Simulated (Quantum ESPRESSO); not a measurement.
# CuCl2 (P4/mmm) in Quantum ESPRESSO: reference runs

Aim: a first look at CuCl2 with PBE, on the cell as given and on a disturbed one.

All numbers are computed with Quantum ESPRESSO 7.5; they aren't measurements. Logs are shortened: lines on timing, memory, paths and dates and some standing lists are left out, and cuts for length are marked.

### 1 The structure

Symmetry: P4/mmm, No. 123, tetragonal system. Conventional cell: a = 4.521 Å, b = 4.521 Å, c = 4.318 Å, α = 90.00°, β = 90.00°, γ = 90.00°. Cu (site symmetry 4/mmm) is surrounded by 4 Cl at 2.26 Å. Around Cl (site symmetry mmm) lie 2 Cu at 2.26 Å.

Measurements of this composition are mostly on another form, of space group No. 12.

### 2 Single point, PBE

pw.in

```
&CONTROL
  calculation = 'scf'
  prefix = 'pwscf'
  outdir = './tmp'
  pseudo_dir = './pseudo'
  tprnfor = .true.
  tstress = .true.
  disk_io = 'low'
/
&SYSTEM
  ibrav = 0
  nat = 3
  ntyp = 2
  ecutwfc = 55
  ecutrho = 440
  nbnd = 19
  occupations = 'smearing'
  smearing = 'fd'
  degauss = 0.00367493
/
&ELECTRONS
  conv_thr = 6d-10
  electron_maxstep = 120
  mixing_beta = 0.5
/
ATOMIC_SPECIES
Cu    63.5460 Cu.paw.z_11.ld1.psl.v1.0.0-low.upf
Cl    35.4500 cl_pbe_v1.4.uspp.F.UPF
CELL_PARAMETERS angstrom
   4.5206480000    0.0000000000    0.0000000000
   0.0000000000    4.5206480000    0.0000000000
   0.0000000000    0.0000000000    4.3177120000
ATOMIC_POSITIONS crystal
Cu     0.0000000000    0.0000000000    0.0000000000
Cl     0.0000000000    0.5000000000    0.0000000000
Cl     0.5000000000    0.0000000000    0.0000000000
K_POINTS automatic
6 6 6 0 0 0
```

pp_density.in

```
&INPUTPP
  prefix = 'pwscf'
  outdir = './tmp'
  filplot = 'density.dat'
  plot_num = 0
/
&PLOT
  nfile = 1
  filepp(1) = 'density.dat'
  iflag = 3
  output_format = 6
  fileout = 'density.cube'
/
```

pp_potential.in

```
&INPUTPP
  prefix = 'pwscf'
  outdir = './tmp'
  filplot = 'potential.dat'
  plot_num = 11
/
&PLOT
  nfile = 1
  filepp(1) = 'potential.dat'
  iflag = 3
  output_format = 6
  fileout = 'potential.cube'
/
```

Potentials or basis: SSSP 1.3 efficiency PBE.

Command:

```sh
$ OMP_NUM_THREADS=1 pw.x -in pw.in > pw.out
$ OMP_NUM_THREADS=1 pp.x -in pp_density.in > pp_density.out
$ OMP_NUM_THREADS=1 pp.x -in pp_potential.in > pp_potential.out
```

pw.out:

```text
This program is part of the open-source Quantum ESPRESSO suite
     for quantum simulation of materials; please cite
         "P. Giannozzi et al., J. Phys.:Condens. Matter 21 395502 (2009);
         "P. Giannozzi et al., J. Phys.:Condens. Matter 29 465901 (2017);
         "P. Giannozzi et al., J. Chem. Phys. 152 154105 (2020);
     in publications or presentations arising from this work. More details at

     file Cu.paw.z_11.ld1.psl.v1.0.0-low.upf: wavefunction(s)  4S 3D renormalized
     Message from routine setup:
     using ibrav=0 with symmetry is DISCOURAGED, use correct ibrav instead

     G-vector sticks info
     --------------------
     sticks:   dense  smooth     PW     G-vecs:    dense   smooth      PW
     Sum        2561    1281    373                92951    32831    5281

     Using Slab Decomposition

     bravais-lattice index     =            0
     lattice parameter (alat)  =       8.5428  a.u.
     unit-cell volume          =     595.4587 (a.u.)^3
     number of atoms/cell      =            3
     number of atomic types    =            2
     number of electrons       =        25.00
     number of Kohn-Sham states=           19
     kinetic-energy cutoff     =      55.0000  Ry
     charge density cutoff     =     440.0000  Ry
     scf convergence threshold =      6.0E-10
     mixing beta               =       0.5000
     number of iterations used =            8  plain     mixing
     Exchange-correlation=  SLA  PW   PBX  PBC
                           (   1   4   3   4   0   0   0)

     celldm(1)=   8.542787  celldm(2)=   0.000000  celldm(3)=   0.000000
     celldm(4)=   0.000000  celldm(5)=   0.000000  celldm(6)=   0.000000

     crystal axes: (cart. coord. in units of alat)
               a(1) = (   1.000000   0.000000   0.000000 )
               a(2) = (   0.000000   1.000000   0.000000 )
               a(3) = (   0.000000   0.000000   0.955109 )

     reciprocal axes: (cart. coord. in units 2 pi/alat)
               b(1) = (  1.000000  0.000000  0.000000 )
               b(2) = (  0.000000  1.000000  0.000000 )
               b(3) = (  0.000000  0.000000  1.047001 )

     PseudoPot. # 1 for Cu read from file:
     Cu.paw.z_11.ld1.psl.v1.0.0-low.upf
     Pseudo is Projector augmented-wave + core cor, Zval = 11.0
     Generated using &quot;atomic&quot; code by A. Dal Corso  v.6.3MaX
     Shape of augmentation charge: PSQ
     Using radial grid of 1199 points,  6 beta functions with:
                l(1) =   0
                l(2) =   0
                l(3) =   1
                l(4) =   1
                l(5) =   2
                l(6) =   2
     Q(r) pseudized with 0 coefficients

     PseudoPot. # 2 for Cl read from file:
     cl_pbe_v1.4.uspp.F.UPF
     Pseudo is Ultrasoft + core correction, Zval =  7.0
     Generated by new atomic code, or converted to UPF format
     Using radial grid of  909 points,  6 beta functions with:
                l(1) =   0
                l(2) =   0
                l(3) =   1
                l(4) =   1
                l(5) =   2
                l(6) =   2
     Q(r) pseudized with  8 coefficients,  rinner =    1.300   1.300   1.300
                                                       1.300   1.300

     atomic species   valence    mass     pseudopotential
     Cu               11.00    63.54600     Cu( 1.00)
     Cl                7.00    35.45000     Cl( 1.00)

     16 Sym. Ops., with inversion, found

   Cartesian axes

     site n.     atom                  positions (alat units)
         1        Cu     tau(   1) = (   0.0000000   0.0000000   0.0000000  )
         2        Cl     tau(   2) = (   0.0000000   0.5000000   0.0000000  )
         3        Cl     tau(   3) = (   0.5000000   0.0000000   0.0000000  )

     number of k points=    40  Fermi-Dirac smearing, width (Ry)=  0.0037
                       cart. coord. in units 2pi/alat
        k(    1) = (   0.0000000   0.0000000   0.0000000), wk =   0.0092593
        k(    2) = (   0.0000000   0.0000000   0.1745001), wk =   0.0185185
        k(    3) = (   0.0000000   0.0000000   0.3490003), wk =   0.0185185
        k(    4) = (   0.0000000   0.0000000  -0.5235004), wk =   0.0092593
        k(    5) = (   0.0000000   0.1666667   0.0000000), wk =   0.0370370
        k(    6) = (   0.0000000   0.1666667   0.1745001), wk =   0.0740741
[... 32 lines left out ...]
        k(   39) = (  -0.5000000  -0.5000000   0.3490003), wk =   0.0185185
        k(   40) = (  -0.5000000  -0.5000000  -0.5235004), wk =   0.0092593

     Dense  grid:    92951 G-vectors     FFT dimensions: (  60,  60,  60)

     Smooth grid:    32831 G-vectors     FFT dimensions: (  45,  45,  40)

     Initial potential from superposition of free atoms

     starting charge      24.9998, renormalised to      25.0000

     negative rho (up, down):  3.078E-02 0.000E+00
     Starting wfcs are   17 randomized atomic wfcs +    2 random wfcs

     Self-consistent Calculation

     iteration #  1     ecut=    55.00 Ry     beta= 0.50
     Davidson diagonalization with overlap
     ethr =  1.00E-02,  avg # of iterations =  6.3

     negative rho (up, down):  3.120E-02 0.000E+00

     total energy              =    -279.62088609 Ry
     estimated scf accuracy    <       0.25892804 Ry

     iteration #  2     ecut=    55.00 Ry     beta= 0.50
     Davidson diagonalization with overlap
     ethr =  1.04E-03,  avg # of iterations =  2.2
[... 10 lines left out ...]
     negative rho (up, down):  3.026E-02 0.000E+00

     total energy              =    -279.74466896 Ry
     estimated scf accuracy    <       0.00251437 Ry

     iteration #  4     ecut=    55.00 Ry     beta= 0.50
     Davidson diagonalization with overlap
     c_bands:  1 eigenvalues not converged
     c_bands:  1 eigenvalues not converged
     ethr =  1.01E-05,  avg # of iterations =  8.5

     negative rho (up, down):  3.003E-02 0.000E+00

     total energy              =    -279.74516327 Ry
     estimated scf accuracy    <       0.00050479 Ry

     iteration #  5     ecut=    55.00 Ry     beta= 0.50
     Davidson diagonalization with overlap
     ethr =  2.02E-06,  avg # of iterations =  3.0
[... 69 lines left out ...]
     iteration # 13     ecut=    55.00 Ry     beta= 0.50
     Davidson diagonalization with overlap
     ethr =  5.10E-12,  avg # of iterations =  1.1

     negative rho (up, down):  2.998E-02 0.000E+00

     End of self-consistent calculation

          k = 0.0000 0.0000 0.0000 (  4095 PWs)   bands (ev):

   -14.1311 -13.0052  -3.3318  -3.3318  -1.5854  -1.4811  -1.2558  -1.1307
    -1.1307  -0.9977  -0.3218  -0.1835  -0.1835   3.2328   6.8602   9.9549
    10.7973  10.9546  12.0755

          k = 0.0000 0.0000 0.1745 (  4107 PWs)   bands (ev):

   -14.1212 -12.9992  -3.3179  -3.3179  -1.6844  -1.5846  -1.2551  -1.1377
    -1.1377  -0.9486  -0.4054  -0.1762  -0.1762   3.4140   7.1364   9.6020
    10.8476  11.1875  11.1891
[... 217 lines left out ...]
          k =-0.5000-0.5000 0.3490 (  4104 PWs)   bands (ev):

   -13.3839 -13.3839  -5.4630  -3.8174  -3.3130  -2.0931  -2.0931  -0.6892
    -0.3984   0.0601   0.0601   0.7184   2.3495   5.1872   8.5407   9.1148
     9.1148  10.1858  11.3093

          k =-0.5000-0.5000-0.5235 (  4104 PWs)   bands (ev):

   -13.3760 -13.3760  -5.4434  -3.8157  -3.2978  -2.1547  -2.1547  -0.6370
    -0.3896   0.0168   0.0168   0.7232   2.3524   4.7940   8.1957   9.2579
     9.2579  10.4866  12.1383

     the Fermi energy is     0.5453 ev

!    total energy              =    -279.74526459 Ry
     estimated scf accuracy    <          3.0E-10 Ry
     smearing contrib. (-TS)   =      -0.00205718 Ry
     internal energy E=F+TS    =    -279.74320740 Ry

     The total energy is F=E-TS. E is the sum of the following terms:
     one-electron contribution =    -115.08743640 Ry
     hartree contribution      =      74.81792940 Ry
     xc contribution           =     -63.40313861 Ry
     ewald contribution        =     -86.24599363 Ry
     one-center paw contrib.   =     -89.82456816 Ry

     convergence has been achieved in  13 iterations

     negative rho (up, down):  2.998E-02 0.000E+00

     Forces acting on atoms (cartesian axes, Ry/au):

     atom    1 type  1   force =     0.00000000    0.00000000    0.00000000
     atom    2 type  2   force =     0.00000000    0.00000000    0.00000000
     atom    3 type  2   force =     0.00000000    0.00000000    0.00000000

     Total force =     0.000000     Total SCF correction =     0.000000

     Computing stress (Cartesian axis) and pressure

     negative rho (up, down):  2.998E-02 0.000E+00
          total   stress  (Ry/bohr**3)                   (kbar)     P=        2.44
   0.00001824   0.00000000   0.00000000            2.68        0.00        0.00
   0.00000000   0.00001824   0.00000000            0.00        2.68        0.00
   0.00000000   0.00000000   0.00001327            0.00        0.00        1.95

=------------------------------------------------------------------------------=
   JOB DONE.
=------------------------------------------------------------------------------=
```

pp_density.out:

```text
This program is part of the open-source Quantum ESPRESSO suite
     for quantum simulation of materials; please cite
         "P. Giannozzi et al., J. Phys.:Condens. Matter 21 395502 (2009);
         "P. Giannozzi et al., J. Phys.:Condens. Matter 29 465901 (2017);
         "P. Giannozzi et al., J. Chem. Phys. 152 154105 (2020);
     in publications or presentations arising from this work. More details at

     file Cu.paw.z_11.ld1.psl.v1.0.0-low.upf: wavefunction(s)  4S 3D renormalized

     IMPORTANT: XC functional enforced from input :
     Exchange-correlation= PBE
                           (   1   4   3   4   0   0   0)
     Any further DFT definition will be discarded
     Please, verify this is what you really want

     G-vector sticks info
     --------------------
     sticks:   dense  smooth     PW     G-vecs:    dense   smooth      PW
     Sum        2561    1281    373                92951    32831    5281

     Using Slab Decomposition

     negative rho (up, down):  2.998E-02 0.000E+00

     Calling punch_plot, plot_num =   0
     Writing data to file  density.dat
     Reading data from file  density.dat

     Writing data to be plotted to file density.cube
     Plot Type: 3D                     Output format: Gaussian cube

=------------------------------------------------------------------------------=
   JOB DONE.
=------------------------------------------------------------------------------=
```

Wall time 72 s (1 thread of Intel Xeon Platinum 8488C (Sapphire Rapids), shared host); peak memory 0.41 GiB.

What came out:

* Free energy: -3806.1282 eV
* Pressure: 0.2 GPa
* Band gap on the k mesh: none (metal or under the smearing width)

Levels at points of the mesh, in eV from the Fermi level:
```
              k point  band 11  band 12  band 13  band 14  band 15  band 16
   (0.00, 0.00, 0.00)    -0.87    -0.73    -0.73     2.69     6.31     9.41
  (0.00, 0.00, -0.50)    -1.19    -0.70    -0.70     3.46     6.81     8.91
  (0.00, -0.50, 0.00)    -0.80    -0.54    -0.34     5.94     7.67     8.29
 (0.00, -0.50, -0.50)    -0.63    -0.56    -0.51     5.63     7.22     8.57
 (-0.50, -0.50, 0.00)    -0.33     0.16     1.80     6.70     7.76     7.91
(-0.50, -0.50, -0.50)    -0.53     0.18     1.81     4.25     7.65     8.71
```

Caveat: this functional lacks dispersion, which binds the layers, so the pressure and a relaxed spacing across them are unreliable; an odd number of electrons without spin polarisation forces a metal; a magnetic or distorted state may lie lower; the run has no spin polarisation; semilocal functionals often make such compounds metallic where correlation or magnetic order opens a gap, which also shifts bond lengths. With open d or f shells a metallic result of PBE can be an artefact of self-interaction; +U or a hybrid may open a gap.

### 3 Single point, PBE (atoms moved at random, drawn with an rms of 0.05 Å)

Edit pw.in of step 2 so:

```diff
@@ -7,3 +7,3 @@
   tstress = .true.
-  disk_io = 'low'
+  disk_io = 'nowf'
 /
@@ -33,5 +33,5 @@
 ATOMIC_POSITIONS crystal
-Cu     0.0000000000    0.0000000000    0.0000000000
-Cl     0.0000000000    0.5000000000    0.0000000000
-Cl     0.5000000000    0.0000000000    0.0000000000
+Cu    -0.0088300000    0.0002340000    0.0105820000
+Cl     0.0086820000    0.5000540000    0.0000230000
+Cl     0.5074080000    0.0076100000    0.0008160000
 K_POINTS automatic
```

Potentials or basis: SSSP 1.3 efficiency PBE.

Command:

```sh
$ OMP_NUM_THREADS=1 pw.x -in pw.in > pw.out
```

Wall time 2.4 min (1 thread of Intel Xeon Platinum 8488C (Sapphire Rapids), shared host); peak memory 0.49 GiB.

Results (log left out):

* Free energy: -3806.1109 eV
* Pressure: 0.4 GPa
* Largest force: 0.587 eV/Å
* Band gap on the k mesh: none (metal or under the smearing width)

Forces on the atoms (eV/Å):
```
Cu   0.501 -0.048  0.036
Cl   0.086  0.064 -0.019
Cl  -0.587 -0.017 -0.018
```

Stress tensor (GPa, compression positive):
```
 0.84 -0.03  0.04
-0.03  0.19  0.00
 0.04  0.00  0.21
```

Levels at points of the mesh, in eV from the Fermi level:
```csv
k point,band 8,band 9,band 10,band 11,band 12,band 13,band 14,band 15,band 16,band 17
"(0.00, 0.00, 0.00)",-1.70,-1.69,-1.55,-0.85,-0.70,-0.69,2.68,6.30,9.39,10.22
"(0.00, 0.00, -0.50)",-1.76,-1.72,-1.43,-1.16,-0.67,-0.66,3.46,6.80,8.89,9.42
"(0.00, -0.50, 0.00)",-1.72,-1.58,-1.39,-0.82,-0.56,-0.37,5.92,7.65,8.29,9.07
"(0.00, -0.50, -0.50)",-1.66,-1.65,-1.49,-0.65,-0.58,-0.53,5.62,7.21,8.56,10.00
"(-0.50, -0.50, 0.00)",-1.39,-0.99,-0.35,-0.34,0.14,1.76,6.67,7.72,7.91,7.94
"(-0.50, -0.50, -0.50)",-1.20,-0.96,-0.55,-0.54,0.16,1.77,4.24,7.64,8.69,8.73
"(-0.50, 0.00, 0.00)",-1.68,-1.59,-1.45,-0.80,-0.54,-0.36,5.90,7.65,8.29,9.03
"(-0.50, 0.00, 0.50)",-1.71,-1.70,-1.45,-0.63,-0.57,-0.52,5.61,7.17,8.55,10.05
```

Caveat: an odd number of electrons without spin polarisation forces a metal; a magnetic or distorted state may lie lower; the run has no spin polarisation; semilocal functionals often make such compounds metallic where correlation or magnetic order opens a gap, which also shifts bond lengths.
